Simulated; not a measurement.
# TlCl (Pm-3m): notebook, part 2 of 2

Earlier steps stand in the parts before.

## (4) Phonons, PBEsol

input.yaml reads:

```yaml
crystal:
  lattice:
    - [3.834, 0.0, 0.0]
    - [0.0, 3.834, 0.0]
    - [0.0, 0.0, 3.834]
  atoms:
    - { symbol: Tl, position: [0.0, 0.0, 0.0] }
    - { symbol: Cl, position: [0.5, 0.5, 0.5] }
kpoints:
  mp_grid: { grid: [5, 5, 5] }
scf:
  occupations: { method: fermi_dirac, width: 0.05 }
hamiltonian:
  xc: pbesol
  pseudopotentials: { kind: all_electron, lapw: { basis_error: 0.001 } }
output: {}
phonons:
  method: fd
  supercell: [1, 1, 1]
```

Potentials or basis: all-electron LAPW, scalar-relativistic.

On the command line:

```console
dft run input.yaml --threads 1 --pin off --max-ram 3072MiB --backend cpu --events-out ev --progress --plain --runs-dir out
```

What it wrote:

```text
Warning: RAYON_NUM_THREADS=1 ignored (pool sized by the plan → 1); use --threads N
LAPW: plane waves up to 6.384 Å⁻¹, error target 1.0e-3 eV per atom; small_component_spin mean_spin; Cl in spheres of 1.466 Å, 15 of its electrons in bands, Dirac shells []; Tl in spheres of 1.755 Å, 35 of its electrons in bands, Dirac shells [] (how accurate: hamiltonian.pseudopotentials.lapw.basis_error, Limitations)
Engine: dft, x86_64-unknown-linux-gnu
Pseudopotentials: kind: all_electron
Pseudopotential: Tl, LAPW, valence charge 35, lapw/all_electron/scalar/gaussian/Tl, Koelling and Harmon's equation, gaussian nucleus
Pseudopotential: Cl, LAPW, valence charge 15, lapw/all_electron/scalar/gaussian/Cl, Koelling and Harmon's equation, gaussian nucleus
Functional definition: PBEsol
  exchange = pbesol_x
  correlation = pbesol_c
Crystal: 2 atoms, lattice volume = 56.358 Å³
Basis set: ecut = 155.2748543987262 eV, 251 PW (Γ), exchange–correlation at level 2
Bands: 30, of which v1, the nominal top of the filled ones, is band 25 counted from 1 (24 counted from 0)
Symmetry: 48 space group operations
k-points: 10 of 125
Non-local potential: Tl, projectors of the file, none
Non-local potential: Cl, projectors of the file, none
Initial density: superposition of atomic densities (chi_scale 0.1, normalization cell, long waves kept (reshape's long-wave potential 0.01 eV rms))
Initial wavefunctions: plane waves of lowest kinetic energy (no species holds an atomic orbital)
Functional: x = pbesol(κ = 0.804, μ = 0.12345679012345678), c = pbesol(β = 0.046)
iter 1 solved again at ethr=1.29e-3 eV; its pass at ethr=1.00e-1 eV (dr2=6.45e-1 eV) is discarded
SCF iter   1: F=—  HF=-563169.336652 eV  |F-HF|=—  |Δ(HF+E_count)|=         —  Δρ=2.05e-2  dr2=6.44e-1  ethr=1.29e-3  ⟨swp⟩=2.1  Hψ=1818  notcnv=0
preconditioner: auto → Resta (q_TF=auto, 2.674 Å⁻¹)  ε∞=3.4  [insulator: Δε(μ)=3.325 eV  Ē_g=14.210 eV  σ=0.050 eV  W_gap=1.00  n_scr=18 (ndim 8)  ℏωp=22.1 eV  f_vac=0.042  D(μ)=0.00/eV (n_scr^D=0)  ε∞_Penn≈3.4]
SCF iter   2: F=—  HF=-563168.989421 eV  |F-HF|=—  |Δ(HF+E_count)|=   3.47e-1  Δρ=8.22e-3  dr2=1.15e-1  ethr=1.29e-3  ⟨swp⟩=3.0  Hψ=927  notcnv=0
SCF iter   3: F=—  HF=-563168.975353 eV  |F-HF|=—  |Δ(HF+E_count)|=   1.41e-2  Δρ=5.82e-3  dr2=5.94e-2  ethr=2.30e-4  ⟨swp⟩=2.0  Hψ=872  notcnv=0
iter 4 solved again at ethr=9.36e-7 eV; its pass at ethr=1.19e-4 eV (dr2=4.68e-4 eV) is discarded
SCF iter   4: F=—  HF=-563168.969271 eV  |F-HF|=—  |Δ(HF+E_count)|=   6.08e-3  Δρ=8.76e-4  dr2=4.68e-4  ethr=9.36e-7  ⟨swp⟩=2.0  Hψ=1493  notcnv=0
SCF iter   5: F=—  HF=-563168.968322 eV  |F-HF|=—  |Δ(HF+E_count)|=   9.49e-4  Δρ=4.07e-4  dr2=9.84e-5  ethr=9.35e-7  ⟨swp⟩=2.0  Hψ=893  notcnv=0
SCF iter   6: F=—  HF=-563168.967865 eV  |F-HF|=—  |Δ(HF+E_count)|=   4.57e-4  Δρ=1.44e-4  dr2=2.20e-5  ethr=1.97e-7  ⟨swp⟩=2.5  Hψ=903  notcnv=0
SCF iter   7: F=—  HF=-563168.967867 eV  |F-HF|=—  |Δ(HF+E_count)|=   1.85e-6  Δρ=5.24e-5  dr2=2.18e-6  ethr=4.41e-8  ⟨swp⟩=3.0  Hψ=914  notcnv=0
SCF iter   8: F=—  HF=-563168.967868 eV  |F-HF|=—  |Δ(HF+E_count)|=   1.14e-6  Δρ=1.15e-5  dr2=1.25e-7  ethr=4.36e-9  ⟨swp⟩=3.0  Hψ=920  notcnv=0
SCF iter   9: F=—  HF=-563168.967868 eV  |F-HF|=—  |Δ(HF+E_count)|=   2.61e-8  Δρ=4.37e-6  dr2=1.02e-8  ethr=2.51e-10  ⟨swp⟩=2.8  Hψ=918  notcnv=0
SCF iter  10: F=—  HF=-563168.967868 eV  |F-HF|=—  |Δ(HF+E_count)|=  2.33e-10  Δρ=8.52e-7  dr2=5.12e-10  ethr=2.04e-11  ⟨swp⟩=2.9  Hψ=906  notcnv=0
SCF iter  11: F=-563168.967868 eV  HF=-563168.967868 eV  |F-HF|=0.00e0  |Δ(HF+E_count)|=   1.40e-9  Δρ=9.69e-8  dr2=4.12e-12  ethr=4.83e-12 (applied; sched 1.02e-12)  ⟨swp⟩=2.0  Hψ=896  notcnv=0
SCF 1 converged in 11 iterations: F = -563168.967868 eV  dr2 = 4.12e-12
Symmetry: 8 space group operations
k-points: 18 of 125 (time reversal used)
Initial density: handed on by an earlier stage of this run
Initial wavefunctions: plane waves of lowest kinetic energy (no species holds an atomic orbital; no wavefunctions were taken with the density)
iter 1 solved again at ethr=1.34e-8 eV; its pass at ethr=1.00e-1 eV (dr2=6.68e-6 eV) is discarded
SCF iter   1: F=—  HF=-563168.967877 eV  |F-HF|=—  |Δ(HF+E_count)|=         —  Δρ=8.72e-5  dr2=5.79e-6  ethr=1.34e-8  ⟨swp⟩=6.3  Hψ=4554  notcnv=0
preconditioner: auto → Resta (q_TF=auto, 2.674 Å⁻¹)  ε∞=3.4  [insulator: Δε(μ)=2.801 eV  Ē_g=14.324 eV  σ=0.050 eV  W_gap=1.00  n_scr=18 (ndim 8)  ℏωp=22.1 eV  f_vac=0.127  D(μ)=0.00/eV (n_scr^D=0)  ε∞_Penn≈3.4]
SCF iter   2: F=—  HF=-563168.967865 eV  |F-HF|=—  |Δ(HF+E_count)|=   1.15e-5  Δρ=3.85e-5  dr2=9.06e-7  ethr=1.16e-8  ⟨swp⟩=2.0  Hψ=1614  notcnv=0
SCF iter   3: F=—  HF=-563168.967866 eV  |F-HF|=—  |Δ(HF+E_count)|=   4.68e-7  Δρ=1.95e-5  dr2=2.37e-7  ethr=1.81e-9  ⟨swp⟩=2.0  Hψ=1614  notcnv=0
iter 4 solved again at ethr=1.87e-11 eV; its pass at ethr=4.74e-10 eV (dr2=9.33e-9 eV) is discarded
SCF iter   4: F=—  HF=-563168.967866 eV  |F-HF|=—  |Δ(HF+E_count)|=   2.14e-7  Δρ=3.52e-6  dr2=9.33e-9  ethr=1.87e-11  ⟨swp⟩=2.0  Hψ=2727  notcnv=0
SCF iter   5: F=-563168.967866 eV  HF=-563168.967866 eV  |F-HF|=2.33e-10  |Δ(HF+E_count)|=   1.16e-8  Δρ=6.48e-7  dr2=3.04e-10  ethr=1.87e-11  ⟨swp⟩=3.0  Hψ=1675  notcnv=0
SCF 2 converged in 5 iterations: F = -563168.967866 eV  dr2 = 3.04e-10
iter 1 solved again at ethr=3.58e-8 eV; its pass at ethr=1.00e-1 eV (dr2=1.79e-5 eV) is discarded
SCF iter   1: F=—  HF=-563168.967878 eV  |F-HF|=—  |Δ(HF+E_count)|=         —  Δρ=1.30e-4  dr2=1.70e-5  ethr=3.58e-8  ⟨swp⟩=5.9  Hψ=4423  notcnv=0
preconditioner: auto → Resta (q_TF=auto, 2.674 Å⁻¹)  ε∞=3.4  [insulator: Δε(μ)=2.801 eV  Ē_g=14.324 eV  σ=0.050 eV  W_gap=1.00  n_scr=18 (ndim 8)  ℏωp=22.1 eV  f_vac=0.129  D(μ)=0.00/eV (n_scr^D=0)  ε∞_Penn≈3.4]
SCF iter   2: F=—  HF=-563168.967865 eV  |F-HF|=—  |Δ(HF+E_count)|=   1.23e-5  Δρ=7.27e-5  dr2=5.61e-6  ethr=3.40e-8  ⟨swp⟩=2.0  Hψ=1614  notcnv=0
SCF iter   3: F=—  HF=-563168.967866 eV  |F-HF|=—  |Δ(HF+E_count)|=   3.15e-7  Δρ=2.87e-5  dr2=8.31e-7  ethr=1.12e-8  ⟨swp⟩=2.0  Hψ=1614  notcnv=0
iter 4 solved again at ethr=3.62e-11 eV; its pass at ethr=1.66e-9 eV (dr2=1.81e-8 eV) is discarded
SCF iter   4: F=—  HF=-563168.967866 eV  |F-HF|=—  |Δ(HF+E_count)|=   2.07e-7  Δρ=3.84e-6  dr2=1.80e-8  ethr=3.62e-11  ⟨swp⟩=2.0  Hψ=2722  notcnv=0
SCF iter   5: F=—  HF=-563168.967866 eV  |F-HF|=—  |Δ(HF+E_count)|=    0.00e0  Δρ=1.52e-6  dr2=1.41e-9  ethr=3.61e-11  ⟨swp⟩=2.9  Hψ=1656  notcnv=0
SCF iter   6: F=-563168.967866 eV  HF=-563168.967866 eV  |F-HF|=4.66e-10  |Δ(HF+E_count)|=   2.79e-9  Δρ=5.03e-7  dr2=1.43e-10  ethr=4.93e-12 (applied; sched 2.82e-12)  ⟨swp⟩=3.0  Hψ=1646  notcnv=0
SCF 3 converged in 6 iterations: F = -563168.967866 eV  dr2 = 1.43e-10
SCF converged after 11 iterations
Free energy (F): -563168.967868 eV
Harris-Foulkes:  -563168.967868 eV  (|F-HF|=0.00e0)
Internal energy: -563168.967868 eV  (E = F + TS)
E sigma→0 (E₀):  -563168.967868 eV
Fermi energy:    9.079895 eV
--- Per-component energies (eV) ---
  E_band       = -3520.982404
  E_kinetic    = 644915.733919
  E_xc         = -10954.369342
  E_electrostatic = -1197130.332446  (all electrons and nuclei)
  E_smearing   = -0.000000  (= −TS)
  E_closure    = 0.000000  (closes the sum)
  E_atoms      = -563162.545238  (free atoms, spherical and without spin; not in F)
  Σ components = -563168.967868   (vs F -563168.967868, Δ=0.00e0)
  Basis errors (estimates in eV, not in F): energy 3.0e-4 per atom: plane waves 2.8e-4 (1.5e-4 summed), levels above the bands 3.2e-91, relativity 1.0e-8, radial functions 2.1e-5, core shells 2.4e-9; eigenvalues (radial functions only) 7.2e-5; not estimated: angular momenta, meshes, grids; target (lapw.basis_error) 1.0e-3; muffin-tin radii Cl 1.466 Å, Tl 1.755 Å
--- Forces (eV/Å), atoms counted from 1 ---
  atom   1  Tl    -0.00000000     0.00000000     0.00000000
  atom   2  Cl     0.00000000     0.00000000     0.00000000
  max |Σ_I F_I| component: 2.30e-31 eV/Å
--- Band table (eV; the first three rows and the last of 10) ---
  k-point 0: bands = ["-236.2462", "-175.4587", "-175.4587", "-175.4587", "-117.0493", "-100.3736", "-100.3736", "-100.3736", "-100.3720", "-100.3720", "-100.3720", "-100.3701", "-62.2390", "-62.2390", "-62.2390", "-5.7766", "-1.9228", "-1.9228", "-1.6748", "-1.6748", "-1.6748", "3.3714", "6.4494", "6.4494", "6.4494", "15.6108", "15.6108", "15.7393", "15.7393", "15.7393"]
  k-point 1: bands = ["-236.2462", "-175.4587", "-175.4587", "-175.4587", "-117.0493", "-100.3736", "-100.3736", "-100.3736", "-100.3720", "-100.3720", "-100.3720", "-100.3701", "-62.2392", "-62.2390", "-62.2390", "-5.6909", "-1.9176", "-1.8614", "-1.7038", "-1.7038", "-1.6721", "3.0424", "6.5950", "6.5950", "6.7691", "13.0399", "15.2897", "15.2897", "15.8473", "17.6342"]
  k-point 2: bands = ["-236.2462", "-175.4587", "-175.4587", "-175.4587", "-117.0493", "-100.3736", "-100.3736", "-100.3736", "-100.3720", "-100.3720", "-100.3720", "-100.3701", "-62.2396", "-62.2390", "-62.2390", "-5.5436", "-1.9092", "-1.7682", "-1.7500", "-1.7500", "-1.6678", "2.5565", "6.8481", "6.8481", "7.6743", "10.4751", "14.5733", "14.5733", "16.4035", "19.6325"]
  k-point 9: bands = ["-236.2462", "-175.4587", "-175.4587", "-175.4587", "-117.0493", "-100.3736", "-100.3736", "-100.3736", "-100.3720", "-100.3720", "-100.3720", "-100.3701", "-62.2395", "-62.2395", "-62.2395", "-5.2665", "-1.8408", "-1.8408", "-1.7963", "-1.6333", "-1.6333", "4.9247", "5.9107", "5.9107", "6.1790", "10.8653", "10.8653", "11.7648", "19.4425", "19.9836"]
--- Phonons: 2 displaced members + reference (amplitude 0.01 Å, Σ member SCF iterations 11) ---
  symmetry images taken by strict's conditions (phonons.symmetry_images: auto; settled by no image being taken that strict refuses)
  ASR residual: 4.337e-4 → 0.000e0 eV/Å²; symmetrization residual: 3.431e-4 eV/Å²
  largest component of a force at the reference: 2.0e-31 eV/Å
  ASR residual per site (eV/Å²): 4.34e-4 1.99e-4
  Γ frequencies (cm⁻¹): 0.00 0.00 0.00 20.58 20.58 20.58
  density of states and harmonic sums: on the 16×16×16 q-mesh, interpolated from the force constants of a 1×1×1 supercell (no non-analytic term)
  largest difference from the sums on the solved wave vectors: F 1.20e0 eV, S 1.46e-3 and C_V 2.58e-4 eV/K
  zero-point energy: 0.004926 eV/cell   skipped modes (ω ≤ 0): 3   left out of the sums: 1.22e-4 of the cell's modes: C_V's classical limit lies that fraction below 3 k_B per atom; for a crystal, a wire or a layer, F and S can be off by more, and a phonons.interpolated_qmesh denser along its periods is the remedy for the sampling
```

phdos.tsv:

```text
# omega_inv_cm	omega_thz	g_bin_mean(omega)[modes/inv_cm]
# format = dft-phdos/2
# interpolated_qmesh = 16 16 16
# force_constants_supercell = 1 1 1
# lo_to_splitting: not included (the non-analytic LO-TO correction is not applied to the interpolated dynamical matrix; polar crystals: no LO-TO splitting at GAMMA, and LO and other optical branches, acoustic branches and sound speeds, and with them the density of states and the thermodynamics, can be off between the wave vectors that the force constants were sampled on, most near GAMMA; a larger extent of the force constants narrows that region and is not shown to mend the acoustic slopes)
# g_bin_mean(omega): the modes in a bin one row spacing wide, centred on omega, divided by that spacing. A flat band (one whose frequency is the same at every q-point) is counted whole in the row whose bin holds it (on the edge of two bins, in the lower row). The modes of the run's own cell are the sum of g_bin_mean times the row spacing in inv_cm (a plain sum, not the trapezoid rule); for a one-atom cell on a GAMMA-only q-mesh every row is zero, so that sum is 0, not 3
0.000000	0.000000	1.202269e-7
0.041157	0.001234	3.125898e-6
0.082314	0.002468	1.178223e-5
0.123471	0.003702	2.620945e-5
0.164627	0.004935	4.640757e-5
0.205784	0.006169	7.237657e-5
[... 493 lines left out ...]
20.537275	0.615692	4.433922e-2
20.578431	0.616926	1.725991e-3
```

phthermo.tsv:

```text
# format = dft-phthermo/1
# interpolated_qmesh = 16 16 16
# force_constants_supercell = 1 1 1
# non_analytic_term = not included (the non-analytic LO-TO correction is not applied to the interpolated dynamical matrix; polar crystals: no LO-TO splitting at GAMMA, and LO and other optical branches, acoustic branches and sound speeds, and with them the density of states and the thermodynamics, can be off between the wave vectors that the force constants were sampled on, most near GAMMA; a larger extent of the force constants narrows that region and is not shown to mend the acoustic slopes)
# zero_point_energy_ev = 4.9259375869e-3
# n_skipped_modes = 3
# share_of_modes_left_out = 1.2207031250e-4
# rigid_motions_known_by = geometry
# t_k	f_vib_ev	s_ev_per_k	c_v_ev_per_k
0.0000	4.9259375869e-3	0.0000000000e0	0.0000000000e0
10.0000	3.6013534551e-3	3.2742175166e-4	3.7750436720e-4
20.0000	-1.2907437209e-3	6.2744048689e-4	4.7351449590e-4
30.0000	-8.6102160060e-3	8.2470739394e-4	4.9676417722e-4
40.0000	-1.7611107675e-2	9.6897480443e-4	5.0542099544e-4
50.0000	-2.7887503010e-2	1.0822468976e-3	5.0952477916e-4
[... 93 lines left out ...]
990.0000	-2.0839870864e0	2.6220336101e-3	5.1695761240e-4
1000.0000	-2.1102334440e0	2.6272292096e-3	5.1695799582e-4
```

Run time: 24 s. Hardware: 1 thread of Intel Xeon at 2.50GHz (Skylake/Cascade Lake), shared host; peak memory 0.3 GiB.

Results:

```
Free energy                                             : -563168.9679 eV
Band gap on the k mesh                                  : 2.80 eV, direct
Highest phonon frequency at Γ, LO-TO splitting left out : 21 cm⁻¹
```

Phonon frequencies in cm⁻¹ (negative: imaginary):
```tsv
q point	frequencies
(0.000, 0.000, 0.000)	0 0 0 21 21 21
```

Caveat: spin-orbit coupling is left out, which as a rule narrows the gap of such compounds by several tenths of an eV; an odd mesh through Γ misses points on the zone boundary, where band edges often lie.

## (5) Overview

| task | level | potentials or basis | spin | k mesh | cutoff (eV) | pressure (GPa) |
| --- | --- | --- | --- | --- | --- | --- |
| band structure | LDA | all-electron LAPW, relativistic spinors | SOC, no magnetisation | 5 × 5 × 5 | 145 | -3.4 |
| band structure | RPBE | all-electron LAPW, scalar-relativistic | off | 7 × 7 × 7 | 145 | 3.5 |
| phonons | PBEsol | all-electron LAPW, scalar-relativistic | off | 5 × 5 × 5 | 155 | - |

Alike in all rows: cell as given; smearing fermi-dirac 0.05 eV; basis error allowed 0.001 eV/atom.

Caveats: spin-orbit coupling is left out, which moves the levels of the heavy elements (some runs); spin-orbit coupling is left out, which as a rule narrows the gap of such compounds by several tenths of an eV (some runs); an odd mesh through Γ misses points on the zone boundary, where band edges often lie (some runs).

Compare energies only between runs with the same functional and basis.
